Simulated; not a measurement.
# Ga (C2/c): a series of runs

One crystal, Ga, is run at these levels: LDA; tasks: single point, equation of state.

Everything below comes from runs of the program. Logs are shortened: lines on timing, memory, paths and dates and some standing lists are left out, and cuts for length are marked.

**1. The crystal as given**

It takes space group C2/c (No. 15, monoclinic). Conventional cell: a = 2.766 Å, b = 8.053 Å, c = 3.332 Å, α = 90.00°, β = 92.02°, γ = 90.00°. Around Ga (site symmetry 2) lie 8 Ga at 2.69 to 2.92 Å.

This isn't the form of Ga at room conditions, which is orthorhombic.

**2. Single point, LDA, 17.43 Å³/atom (volume scaled by 0.94)**

Contents of input.yaml:

```yaml
crystal:
  lattice:
    - [1.3547675884, -3.9443034667, 0.0]
    - [1.3547675884, 3.9443034667, 0.0]
    - [-0.1150499344, 0.0, 3.261952624]
  atoms:
    - { symbol: Ga, position: [0.131, 0.869, 0.75] }
    - { symbol: Ga, position: [0.869, 0.131, 0.25] }
kpoints:
  mp_grid: { grid: [10, 10, 8] }
scf:
  occupations: { method: fermi_dirac, width: 0.05 }
hamiltonian:
  xc: lda
  pseudopotentials: { kind: all_electron, lapw: { basis_error: 0.001 } }
output:
  forces: true
  stress: true
  eigenvalues: true
```

Potentials or basis: all-electron LAPW, scalar-relativistic.

Launch:

```console
$ dft run input.yaml --threads 1 --pin off --max-ram 3072MiB --backend cpu --events-out ev --progress --plain --runs-dir out
```

The program printed:

```text
Warning: RAYON_NUM_THREADS=1 ignored (pool sized by the plan → 1); use --threads N
LAPW: plane waves up to 8.415 Å⁻¹, error target 1.0e-3 eV per atom; small_component_spin mean_spin; Ga in spheres of 1.317 Å, 21 of its electrons in bands, Dirac shells [] (how accurate: hamiltonian.pseudopotentials.lapw.basis_error, Limitations)
Engine: dft, x86_64-unknown-linux-gnu
Pseudopotentials: kind: all_electron
Pseudopotential: Ga, LAPW, valence charge 21, lapw/all_electron/scalar/gaussian/Ga, Koelling and Harmon's equation, gaussian nucleus
Functional definition: SPW92
  exchange = slater_x
  correlation = pw_c
Crystal: 2 atoms, lattice volume = 34.861 Å³
Basis set: ecut = 269.77923862062937 eV, 361 PW (Γ), FFT grids on a1+a2, a2, a3, exchange–correlation at level 2
Bands: 26, of which v1, the nominal top of the filled ones, is band 21 counted from 1 (20 counted from 0)
Symmetry: 4 space group operations
Space group: C2/c (ITA 15), of the structure as read, at distance tolerance 3.3e-5 Å
k-points: 227 of 800
Non-local potential: Ga, projectors of the file, none
Initial density: superposition of atomic densities (chi_scale 0.1, normalization cell)
Initial wavefunctions: plane waves of lowest kinetic energy (no species holds an atomic orbital)
Functional: x = slater, c = lda
iter 1 solved again at ethr=8.93e-5 eV; its pass at ethr=1.00e-1 eV (dr2=3.75e-2 eV) is discarded
SCF iter   1: F=—  HF=-105647.889661 eV  |F-HF|=—  |Δ(HF+E_count)|=         —  Δρ=1.34e-2  dr2=3.76e-2  ethr=8.93e-5  ⟨swp⟩=3.0  Hψ=39806  notcnv=0
preconditioner: auto → Kerker (q_TF=auto, 2.814 Å⁻¹)  [metal: Δε(μ)=0.021 eV  Ē_g=17.978 eV  σ=0.050 eV  W_gap=0.10  n_scr=12 (ndim 8)  ℏωp=32.1 eV  f_vac=0.000  D(μ)=0.61/eV (n_scr^D=2)]
SCF iter   2: F=—  HF=-105647.811589 eV  |F-HF|=—  |Δ(HF+E_count)|=   7.81e-2  Δρ=7.79e-3  dr2=1.51e-2  ethr=8.93e-5  ⟨swp⟩=2.0  Hψ=17709  notcnv=0
SCF iter   3: F=—  HF=-105647.795063 eV  |F-HF|=—  |Δ(HF+E_count)|=   1.65e-2  Δρ=5.93e-3  dr2=8.94e-3  ethr=3.61e-5  ⟨swp⟩=2.0  Hψ=16610  notcnv=0
SCF iter   4: F=—  HF=-105647.792618 eV  |F-HF|=—  |Δ(HF+E_count)|=   2.44e-3  Δρ=3.07e-3  dr2=2.63e-3  ethr=2.13e-5  ⟨swp⟩=2.0  Hψ=16611  notcnv=0
iter 5 solved again at ethr=2.74e-7 eV; its pass at ethr=6.27e-6 eV (dr2=1.15e-4 eV) is discarded
SCF iter   5: F=—  HF=-105647.792291 eV  |F-HF|=—  |Δ(HF+E_count)|=   3.27e-4  Δρ=5.92e-4  dr2=1.15e-4  ethr=2.74e-7  ⟨swp⟩=2.0  Hψ=28682  notcnv=0
SCF iter   6: F=—  HF=-105647.792278 eV  |F-HF|=—  |Δ(HF+E_count)|=   1.36e-5  Δρ=7.55e-5  dr2=2.67e-6  ethr=2.74e-7  ⟨swp⟩=2.0  Hψ=16611  notcnv=0
SCF iter   7: F=—  HF=-105647.792277 eV  |F-HF|=—  |Δ(HF+E_count)|=   2.79e-7  Δρ=1.55e-5  dr2=1.63e-7  ethr=6.35e-9  ⟨swp⟩=2.0  Hψ=16611  notcnv=0
SCF iter   8: F=-105647.792277 eV  HF=-105647.792277 eV  |F-HF|=4.44e-9  |Δ(HF+E_count)|=   3.06e-8  Δρ=5.34e-6  dr2=1.15e-8  ethr=3.89e-10  ⟨swp⟩=2.0  Hψ=16613  notcnv=0
SCF 1 converged in 8 iterations: F = -105647.792277 eV  dr2 = 1.15e-8
SCF converged after 8 iterations
Free energy (F): -105647.792277 eV
Harris-Foulkes:  -105647.792277 eV  (|F-HF|=4.44e-9)
Internal energy: -105647.787101 eV  (E = F + TS)
E sigma→0 (E₀):  -105647.789689 eV
Entropy (-TS):   -0.005176 eV (-2.588 meV/atom)
Fermi energy:    12.628366 eV
--- Per-component energies (eV) ---
  E_band       = -1499.392648
  E_kinetic    = 107683.594944
  E_xc         = -3964.848252
  E_electrostatic = -209366.533793  (all electrons and nuclei)
  E_smearing   = -0.005176  (= −TS)
  E_closure    = 0.000000  (closes the sum)
  E_atoms      = -105640.645478  (free atoms, spherical and without spin; not in F)
  Σ components = -105647.792277   (vs F -105647.792277, Δ=0.00e0)
  Basis errors (estimates in eV, not in F): energy 3.2e-4 per atom: plane waves 2.9e-4 (1.6e-4 summed), levels above the bands 2.5e-64, relativity 1.8e-9, radial functions 3.1e-5, core shells 1.5e-10; eigenvalues (radial functions only) 2.0e-6; not estimated: angular momenta, meshes, grids; target (lapw.basis_error) 1.0e-3; muffin-tin radii Ga 1.317 Å
--- Forces (eV/Å), atoms counted from 1 ---
  atom   1  Ga     0.00000000    -0.20575457     0.00000000
  atom   2  Ga     0.00000000     0.20575457    -0.00000000
  max |Σ_I F_I| component: 0.00e0 eV/Å
--- Stress (GPa, compression-positive) ---
        0.183514       0.000000       0.520320
        0.000000      -0.539042      -0.000000
        0.520320      -0.000000      -1.169141
  P = ⅓ Tr σ = -0.5082 GPa (-5.082 kbar)
--- Band table (eV; the first three rows and the last of 227) ---
  k-point 0: bands = ["-130.3001", "-130.2989", "-81.5362", "-81.5299", "-81.5160", "-81.5132", "-81.5125", "-81.5057", "-2.6599", "-2.6527", "-2.6086", "-2.5895", "-2.2623", "-2.2585", "-2.2290", "-2.2209", "-2.2056", "-2.0488", "0.9135", "10.3822", "11.0963", "14.2633", "18.2793", "22.7113", "23.2303", "23.4651"]
  k-point 1: bands = ["-130.3001", "-130.2989", "-81.5360", "-81.5302", "-81.5156", "-81.5132", "-81.5125", "-81.5061", "-2.6738", "-2.6232", "-2.6082", "-2.5607", "-2.2943", "-2.2932", "-2.2113", "-2.1957", "-2.1930", "-2.0785", "1.1386", "10.6487", "10.6643", "13.1211", "20.4351", "21.6727", "21.7485", "22.9079"]
  k-point 2: bands = ["-130.2999", "-130.2991", "-81.5355", "-81.5311", "-81.5145", "-81.5131", "-81.5126", "-81.5072", "-2.6814", "-2.6115", "-2.5557", "-2.4967", "-2.3366", "-2.3337", "-2.2353", "-2.1642", "-2.1597", "-2.1489", "1.8177", "8.7710", "11.4332", "12.9526", "18.9982", "19.2303", "23.4425", "24.0906"]
  k-point 226: bands = ["-130.2995", "-130.2995", "-81.5344", "-81.5344", "-81.5129", "-81.5129", "-81.5098", "-81.5098", "-2.6049", "-2.6049", "-2.5214", "-2.5214", "-2.2815", "-2.2815", "-2.2441", "-2.2441", "-2.2234", "-2.2234", "6.4662", "6.4662", "7.9674", "7.9674", "23.9334", "23.9334", "24.9270", "24.9270"]
```

It took 50 s on 1 thread of Intel Xeon at 2.70GHz, shared host; peak memory 0.61 GiB.

Results:

| Item | Value |
| --- | --- |
| Free energy | -105647.7923 eV |
| Pressure | -0.5 GPa |
| Largest force | 0.206 eV/Å |
| Band gap on the k mesh | none (metal or under the smearing width) |

**3. Single point, LDA, 17.80 Å³/atom (volume scaled by 0.96)**

input.yaml, as its differences from that of step 2:

```diff
@@ -2,5 +2,5 @@
   lattice:
-    - [1.3547675884, -3.9443034667, 0.0]
-    - [1.3547675884, 3.9443034667, 0.0]
-    - [-0.1150499344, 0.0, 3.261952624]
+    - [1.3643085195, -3.9720811669, 0.0]
+    - [1.3643085195, 3.9720811669, 0.0]
+    - [-0.1158601719, 0.0, 3.2849248782]
   atoms:
```

Potentials or basis: all-electron LAPW, scalar-relativistic.

Launch:

```console
$ dft run input.yaml --threads 1 --pin off --max-ram 3072MiB --backend cpu --events-out ev --progress --plain --runs-dir out
```

It took 54 s on 1 thread of Intel Xeon at 2.70GHz, shared host; peak memory 0.6 GiB.

It converged, with:

| Property | Result |
| --- | --- |
| Free energy | -105647.7868 eV |
| Pressure | -1.8 GPa |
| Largest force | 0.197 eV/Å |
| Band gap on the k mesh | none (metal or under the smearing width) |

**4. Single point, LDA, 18.17 Å³/atom (volume scaled by 0.98)**

input.yaml, as its differences from that of step 3:

```diff
@@ -2,5 +2,5 @@
   lattice:
-    - [1.3643085195, -3.9720811669, 0.0]
-    - [1.3643085195, 3.9720811669, 0.0]
-    - [-0.1158601719, 0.0, 3.2849248782]
+    - [1.3737178411, -3.9994756958, 0.0]
+    - [1.3737178411, 3.9994756958, 0.0]
+    - [-0.1166592328, 0.0, 3.3075802485]
   atoms:
```

Launch:

```console
$ dft run input.yaml --threads 1 --pin off --max-ram 3072MiB --backend cpu --events-out ev --progress --plain --runs-dir out
```

Run time: 52 s. Hardware: 1 thread of Intel Xeon at 2.70GHz, shared host; peak memory 0.6 GiB.

The run converged. Its results:

```yaml
Free_energy: -105647.7757 eV
Pressure: -3.0 GPa
Largest_force: 0.189 eV/Å
Band_gap_on_the_k_mesh: none (metal or under the smearing width)
```

**5. Single point, LDA, 18.54 Å³/atom**

input.yaml, as its differences from that of step 4:

```diff
@@ -2,5 +2,5 @@
   lattice:
-    - [1.3737178411, -3.9994756958, 0.0]
-    - [1.3737178411, 3.9994756958, 0.0]
-    - [-0.1166592328, 0.0, 3.3075802485]
+    - [1.383, -4.0265, 0.0]
+    - [1.383, 4.0265, 0.0]
+    - [-0.1174474948, 0.0, 3.3299294416]
   atoms:
```

Launch:

```console
$ dft run input.yaml --threads 1 --pin off --max-ram 3072MiB --backend cpu --events-out ev --progress --plain --runs-dir out
```

Wall time 40 s (1 thread of Intel Xeon at 2.70GHz, shared host); peak memory 0.6 GiB.

Results (log left out):

```
Free energy            : -105647.7596 eV
Pressure               : -3.9 GPa
Largest force          : 0.179 eV/Å
Band gap on the k mesh : none (metal or under the smearing width)
```

**6. Single point, LDA, 18.91 Å³/atom (volume scaled by 1.02)**

input.yaml, as its differences from that of step 5:

```diff
@@ -2,5 +2,5 @@
   lattice:
-    - [1.383, -4.0265, 0.0]
-    - [1.383, 4.0265, 0.0]
-    - [-0.1174474948, 0.0, 3.3299294416]
+    - [1.3921592073, -4.05316634, 0.0]
+    - [1.3921592073, 4.05316634, 0.0]
+    - [-0.1182253154, 0.0, 3.3519825971]
   atoms:
```

Potentials or basis: all-electron LAPW, scalar-relativistic.

Launch:

```console
$ dft run input.yaml --threads 1 --pin off --max-ram 3072MiB --backend cpu --events-out ev --progress --plain --runs-dir out
```

Wall time 40 s (1 thread of Intel Xeon at 2.70GHz, shared host); peak memory 0.6 GiB.

Results (log left out):

| Item | Value |
| --- | --- |
| Free energy | -105647.7394 eV |
| Pressure | -4.8 GPa |
| Largest force | 0.169 eV/Å |
| Band gap on the k mesh | none (metal or under the smearing width) |

**7. Single point, LDA, 19.28 Å³/atom (volume scaled by 1.04)**

input.yaml, as its differences from that of step 6:

```diff
@@ -2,5 +2,5 @@
   lattice:
-    - [1.3921592073, -4.05316634, 0.0]
-    - [1.3921592073, 4.05316634, 0.0]
-    - [-0.1182253154, 0.0, 3.3519825971]
+    - [1.4011994555, -4.0794863395, 0.0]
+    - [1.4011994555, 4.0794863395, 0.0]
+    - [-0.1189930338, 0.0, 3.3737493278]
   atoms:
```

Launch:

```console
$ dft run input.yaml --threads 1 --pin off --max-ram 3072MiB --backend cpu --events-out ev --progress --plain --runs-dir out
```

It took 51 s on 1 thread of Intel Xeon at 2.70GHz, shared host; peak memory 0.6 GiB.

Results (log left out):

| Property | Result |
| --- | --- |
| Free energy | -105647.7155 eV |
| Pressure | -5.5 GPa |
| Largest force | 0.157 eV/Å |
| Band gap on the k mesh | none (metal or under the smearing width) |

**8. Single point, LDA, 19.66 Å³/atom (volume scaled by 1.06)**

input.yaml, as its differences from that of step 7:

```diff
@@ -2,5 +2,5 @@
   lattice:
-    - [1.4011994555, -4.0794863395, 0.0]
-    - [1.4011994555, 4.0794863395, 0.0]
-    - [-0.1189930338, 0.0, 3.3737493278]
+    - [1.4101245334, -4.1054710295, 0.0]
+    - [1.4101245334, 4.1054710295, 0.0]
+    - [-0.1197509717, 0.0, 3.3952387564]
   atoms:
```

Launch:

```console
$ dft run input.yaml --threads 1 --pin off --max-ram 3072MiB --backend cpu --events-out ev --progress --plain --runs-dir out
```

Run time: 51 s. Hardware: 1 thread of Intel Xeon at 2.70GHz, shared host; peak memory 0.6 GiB.

Results (log left out):

```
Free energy            : -105647.6885 eV
Pressure               : -6.1 GPa
Largest force          : 0.146 eV/Å
Band gap on the k mesh : none (metal or under the smearing width)
```

**9. Equation of state, LDA**

Potentials or basis: all-electron LAPW, scalar-relativistic.

This step only gathers the single runs of the series.

What came out:

- Equilibrium volume: 17.30 Å³/atom (rough: see the caveat)
- Bulk modulus at fixed shape and positions: 70 GPa (rough)

Energy against volume, from the lowest point:
```csv
volume (Å³/atom),energy (meV/atom)
17.431,0.00
17.801,2.73
18.172,8.30
18.543,16.32
18.914,26.46
19.285,38.41
19.656,51.89
```

Caveat: the minimum lies near or beyond the end of the volumes run; the cell was scaled at fixed shape and fractional positions, which overstates the stiffness of a crystal with free parameters, most of all of layers and chains.
